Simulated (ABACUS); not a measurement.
# ZrS2 (P-3m1) in ABACUS: settings compared, part 2 of 2

ABACUS 3.10.1.

## 4. Equation of state, r2SCAN, 23.29 Å³/atom (volume scaled by 0.98)

run_abacus.py

```python
"""ABACUS run from a structure file: ASE reads it, the script writes STRU, KPT and INPUT."""
import re
import subprocess
from ase.io import read
from ase.units import Bohr

atoms = read("POSCAR")
atoms = atoms[(-atoms.numbers).argsort(kind="stable")]  # ABACUS lists atoms element by element
pseudo = {'Zr': 'Zr_ONCV_PBE-1.2.upf', 'S': 'S_ONCV_PBE-1.2.upf'}
orbital = {'Zr': 'Zr_confined-atom_8au_3s2p2d1f.orb', 'S': 'S_confined-atom_7au_2s2p1d.orb'}
magmoms = None
kmesh = [6, 6, 4]
params = {
    'suffix': 'ZrS2',
    'calculation': 'scf',
    'basis_type': 'lcao',
    'pseudo_dir': './',
    'orbital_dir': './',
    'symmetry': 1,
    'dft_functional': 'MGGA_X_R2SCAN+MGGA_C_R2SCAN',
    'ecutwfc': 100,
    'pseudo_rcut': 10,
    'nspin': 1,
    'nbands': 16,
    'ks_solver': 'genelpa',
    'smearing_method': 'fd',
    'smearing_sigma': 0.00367493,
    'scf_thr': 1e-07,
    'scf_nmax': 100,
    'mixing_type': 'broyden',
    'mixing_beta': 0.7,
    'cal_force': 1,
    'cal_stress': 1,
    'mixing_tau': 1,
    'out_mul': 1,
}

symbols = atoms.get_chemical_symbols()
elements = list(dict.fromkeys(symbols))
lines = ["ATOMIC_SPECIES"] + [f"{e} {atoms.get_masses()[symbols.index(e)]:.4f} {pseudo[e]}" for e in elements]
if orbital:
    lines += ["", "NUMERICAL_ORBITAL"] + [orbital[e] for e in elements]
lines += ["", "LATTICE_CONSTANT", f"{1 / Bohr:.10f}", "", "LATTICE_VECTORS"]
lines += [" ".join(f"{x:.10f}" for x in v) for v in atoms.cell]
lines += ["", "ATOMIC_POSITIONS", "Direct"]
for e in elements:
    lines += ["", e, "0.0", str(symbols.count(e))]
    for i, p in enumerate(atoms.get_scaled_positions(wrap=False)):
        if symbols[i] == e:
            mag = "" if magmoms is None else " mag " + " ".join(str(x) for x in (magmoms[i] if isinstance(magmoms[i], list) else [magmoms[i]]))
            lines.append(" ".join(f"{x:.10f}" for x in p) + " 1 1 1" + mag)
open("STRU", "w").write("\n".join(lines) + "\n")
open("KPT", "w").write("K_POINTS\n0\nGamma\n%d %d %d 0 0 0\n" % tuple(kmesh))
open("INPUT", "w").write("INPUT_PARAMETERS\n" + "".join(f"{k:<20s}{v}\n" for k, v in params.items()))

done = subprocess.run(['mpirun', '-np', '4', 'abacus'])
if done.returncode:
    raise SystemExit(done.returncode)
log = open("OUT.ZrS2/running_scf.log").read()
print("final energy (eV):", re.findall(r"FINAL_ETOT_IS (\S+)", log))
```

POSCAR

```
ZrS2
1.0
    3.6666074238      0.0000000000      0.0000000000
   -1.8333037119      3.1753751747      0.0000000000
    0.0000000000      0.0000000000      6.0005316473
Zr S
1 2
Direct
    0.0000000000      0.0000000000      0.0000000000
    0.3333333333      0.6666666667      0.2379099700
    0.6666666667      0.3333333333      0.7620900300
```

Run with:

```bash
$ OMP_NUM_THREADS=1 python run_abacus.py > log
```

It converged, with:

```
Free energy            : -1853.0311 eV
Pressure               : 2.4 GPa
Largest force          : 0.315 eV/Å
Band gap on the k mesh : 1.38 eV, indirect (least direct gap 1.98 eV)
Mulliken charges       : Zr +1.01; S -0.51 e
```

Caveat: the atomic orbitals were generated for these runs and aren't a published set; Mulliken charges move with the basis; the potentials were made for another functional, which shifts forces and pressure; the basis of atomic orbitals isn't converged, which shifts pressures, moduli and gaps.

## 5. Equation of state, r2SCAN, 24.24 Å³/atom (volume scaled by 1.02)

run_abacus.py is that of step 4.

POSCAR

```
ZrS2
1.0
    3.7158295043      0.0000000000      0.0000000000
   -1.8579147522      3.2180027468      0.0000000000
    0.0000000000      0.0000000000      6.0810853085
Zr S
1 2
Direct
    0.0000000000      0.0000000000      0.0000000000
    0.3333333333      0.6666666667      0.2379099700
    0.6666666667      0.3333333333      0.7620900300
```

Run with:

```bash
$ OMP_NUM_THREADS=1 python run_abacus.py > log
```

Results (log left out):

| Item | Value |
| --- | --- |
| Free energy | -1853.0375 eV |
| Pressure | -1.5 GPa |
| Largest force | 0.168 eV/Å |
| Band gap on the k mesh | 1.40 eV, indirect (least direct gap 1.95 eV) |
| Mulliken charges | Zr +1.00; S -0.50 e |

Caveat: the atomic orbitals were generated for these runs and aren't a published set; Mulliken charges move with the basis; the potentials were made for another functional, which shifts forces and pressure; the basis of atomic orbitals isn't converged, which shifts pressures, moduli and gaps.

## 6. Equation of state, r2SCAN, 25.19 Å³/atom (volume scaled by 1.06)

run_abacus.py is that of step 5.

POSCAR

```
ZrS2
1.0
    3.7637809802      0.0000000000      0.0000000000
   -1.8818904901      3.2595299432      0.0000000000
    0.0000000000      0.0000000000      6.1595595806
Zr S
1 2
Direct
    0.0000000000      0.0000000000      0.0000000000
    0.3333333333      0.6666666667      0.2379099700
    0.6666666667      0.3333333333      0.7620900300
```

Potentials or basis: SG15 ONCV 1.2 PBE, DZP LCAO (the cutoffs set its grid).

Run with:

```bash
$ OMP_NUM_THREADS=1 python run_abacus.py > log
```

The run converged. Its results:

```
Free energy            : -1852.9817 eV
Pressure               : -4.7 GPa
Largest force          : 0.586 eV/Å
Band gap on the k mesh : 1.40 eV, indirect (least direct gap 1.92 eV)
Mulliken charges       : Zr +1.00; S -0.50 e
```

Caveat: the atomic orbitals were generated for these runs and aren't a published set; Mulliken charges move with the basis; the potentials were made for another functional, which shifts forces and pressure; the basis of atomic orbitals isn't converged, which shifts pressures, moduli and gaps.

## 7. Equation of state, r2SCAN

This step only gathers the single runs of the series.

What came out:

```
Equilibrium volume                        : 23.84 Å³/atom
Bulk modulus at fixed shape and positions : 95 GPa
Pressure derivative of the bulk modulus   : 4.2 (rough: it moves with the points fitted)
```

Energy against volume, from the lowest point:
```tsv
volume (Å³/atom)	energy (meV/atom)
22.337	29.82
23.288	2.13
24.238	0.00
25.189	18.61
```

Caveat: the atomic orbitals were generated for these runs and aren't a published set; the cell was scaled at fixed shape and fractional positions, which overstates the stiffness of a crystal with free parameters, most of all of layers and chains; the potentials were made for another functional, which shifts forces and pressure; the basis of atomic orbitals isn't converged, which shifts pressures, moduli and gaps.

## 8. Band structure, LDA-PW92

INPUT

```
INPUT_PARAMETERS
suffix              ZrS2
calculation         nscf
basis_type          pw
pseudo_dir          ./
symmetry            -1
dft_functional      LDA_X+LDA_C_PW
ecutwfc             40.0
pseudo_rcut         10
nspin               1
nbands              22
ks_solver           dav
smearing_method     fd
smearing_sigma      0.00367493
scf_thr             1e-08
scf_nmax            100
mixing_type         broyden
mixing_beta         0.7
ecutrho             320.0
init_chg            file
pw_diag_thr         1e-07
out_band            1
kpar                4
```

STRU

```
ATOMIC_SPECIES
Zr 91.2240 zr_lda_v1.uspp.F.UPF
S 32.0600 s_lda_v1.4.uspp.F.UPF

LATTICE_CONSTANT
1.8897261246

LATTICE_VECTORS
3.6913825498 0.0000000000 0.0000000000
-1.8456912749 3.1968310632 0.0000000000
0.0000000000 0.0000000000 6.0410770100

ATOMIC_POSITIONS
Direct

Zr
0.0
1
0.0000000000 0.0000000000 0.0000000000 1 1 1

S
0.0
2
0.3333333333 0.6666666667 0.2379099700 1 1 1
0.6666666667 0.3333333333 0.7620900300 1 1 1
```

KPT

```
K_POINTS
12
Line
0.00000000 0.00000000 0.00000000 10 // G
0.50000000 0.00000000 0.00000000 10 // M
0.33333333 0.33333333 0.00000000 10 // K
0.00000000 0.00000000 0.00000000 10 // G
0.00000000 0.00000000 0.50000000 10 // A
0.50000000 0.00000000 0.50000000 10 // L
0.33333333 0.33333333 0.50000000 10 // H
0.00000000 0.00000000 0.50000000 1 // A
0.50000000 0.00000000 0.50000000 10 // L
0.50000000 0.00000000 0.00000000 1 // M
0.33333333 0.33333333 0.00000000 10 // K
0.33333333 0.33333333 0.50000000 1 // H
```

Potentials or basis: GBRV ultrasoft 1.5 LDA, plane waves.

Run with:

```bash
$ OMP_NUM_THREADS=1 mpirun -np 4 abacus > log
```

running log:

```text
ABACUS v3.10.1

               Atomic-orbital Based Ab-initio Computation at UStc

 ------------------------------------------------------------------------------------

 READING GENERAL INFORMATION
                           global_out_dir = OUT.ZrS2/
                           global_in_card = INPUT
                               pseudo_dir = ./
                              orbital_dir =
                                    DSIZE = 4
                                    GSIZE = 1

 READING UNITCELL INFORMATION
                                    ntype = 2
                  lattice constant (Bohr) = 1.88973
              lattice constant (Angstrom) = 1

 READING ATOM TYPE 1
                               atom label = Zr
                      L=0, number of zeta = 1
                      L=1, number of zeta = 1
                      L=2, number of zeta = 1
             number of atom for this type = 1

[... 251 lines left out ...]

 Density error is 0.00000000000
                          Error Threshold = 1.00000000000e-07
----------------------------------------------------------
     Energy           Rydberg                 eV
----------------------------------------------------------
 E_KohnSham     -147.7893283018      -2010.7769684967
 E_KS(sigma->0) -147.7893276392      -2010.7769594823
 E_Harris       -147.7893283018      -2010.7769684967
 E_band         -13.3689489176       -181.8938815506
 E_one_elec     -55.4076144402       -753.8592689743
 E_Hartree      35.3145001165        480.4784236061
 E_xc           -34.4791109277       -469.1123705906
 E_Ewald        -93.2171017253       -1268.2837345092
 E_entropy(-TS) -0.0000013251        -0.0000180288
 E_descf        0.0000000000         0.0000000000
 E_exx          0.0000000000         0.0000000000
 E_Fermi        0.4951813419         6.7372877927
----------------------------------------------------------

 charge density convergence is achieved
 final etot is -2010.7769685 eV
 EFERMI = 6.7372877927 eV

 STATE ENERGY(eV) AND OCCUPATIONS    NSPIN == 1
 1/24 kpoint (Cartesian) = 0.0000 0.0000 0.0000 (2021 pws)
       1       -42.5915      0.0215054
       2       -20.7023      0.0215054
       3       -20.5588      0.0215054
       4       -20.5588      0.0215054
       5       -6.27569      0.0215054
       6       -4.85116      0.0215054
[... 134 lines left out ...]
      21        15.8181    2.87045e-81
      22        17.3786        0.00000

[... levels at 18 further k points ...]

 --------------------------------------------
 !FINAL_ETOT_IS -2010.776968496683 eV
 --------------------------------------------

 Output bands in file: OUT.ZrS2/BANDS_1.dat
```

stdout:

```text
ABACUS v3.10.1

               Atomic-orbital Based Ab-initio Computation at UStc

 dft_functional readin is: LDA_X+LDA_C_PW
 dft_functional in pseudopot file is: PZ
[... 23 lines left out ...]
 ELEMENT NATOM       XC
 Zr      1
 S       2
 ---------------------------------------------------------
 Initial plane wave basis and FFT box
 ---------------------------------------------------------
 -------------------------------------------
 NONSELF-CONSISTENT :
 -------------------------------------------
 START CHARGE      : file
 ITER       ETOT/eV          EDIFF/eV         DRHO
 DA1     -2.01077697e+03   0.00000000e+00   0.0000e+00
```

Results:

```
Band gap along the path : 0.90 eV, indirect (least direct gap 1.53 eV)
```

Levels at the corners of the path, in eV from the Fermi level:
```tsv
point	band 9	band 10	band 11	band 12	band 13	band 14	band 15	band 16
Γ	-3.24	-0.53	-0.53	-0.50	1.03	1.03	1.85	4.52
M	-2.91	-2.84	-2.14	-1.62	0.63	2.69	2.94	5.21
K	-3.76	-2.44	-2.44	-1.88	1.62	2.64	2.64	4.46
Γ	-3.24	-0.53	-0.53	-0.50	1.03	1.03	1.85	4.52
A	-3.21	-2.11	-0.63	-0.63	1.00	1.00	2.18	4.81
L	-3.02	-2.68	-1.42	-1.24	0.46	2.68	2.94	4.80
H	-3.54	-2.34	-2.20	-2.20	1.72	2.37	2.37	5.01
A	-3.21	-2.11	-0.63	-0.63	1.00	1.00	2.18	4.81
L	-3.02	-2.68	-1.42	-1.24	0.46	2.68	2.94	4.80
M	-2.91	-2.84	-2.14	-1.62	0.63	2.69	2.94	5.21
K	-3.76	-2.44	-2.44	-1.88	1.62	2.64	2.64	4.46
H	-3.54	-2.34	-2.20	-2.20	1.72	2.37	2.37	5.01
```

Caveat: the density is read from an earlier self-consistent run, whose mesh may be coarse.

## 9. Comparison with measurements

Step 2. Measured gap of ZrS2: 1.68 eV (indirect; quoted in “Stress-Tuned Optical Transitions in Layered 1T-MX2 (M= Hf, Zr, Sn; X= S, Se) Crystals”, 2022, arxiv:2210.12074). This calculation gives 1.35 eV (-0.33 eV). Spin-orbit coupling on Zr is left out. The value is that of r2SCAN in an atomic basis (SG15 ONCV 1.2 PBE, DZP LCAO (the cutoffs set its grid)), whose error adds to the functional's,, without temperature or zero-point motion. The cell is a database's relaxed one, not the measured one, which moves gaps too.

Step 8. A measured gap of ZrS2 is 1.68 eV (indirect; quoted in “Stress-Tuned Optical Transitions in Layered 1T-MX2 (M= Hf, Zr, Sn; X= S, Se) Crystals”, 2022, arxiv:2210.12074); the calculated 0.90 eV misses it by -0.78 eV. Spin-orbit coupling on Zr is left out. The value is that of LDA-PW92, without temperature or zero-point motion. Semilocal functionals fall short of measured gaps as a rule. The cell is a database's relaxed one, not the measured one, which moves gaps too.
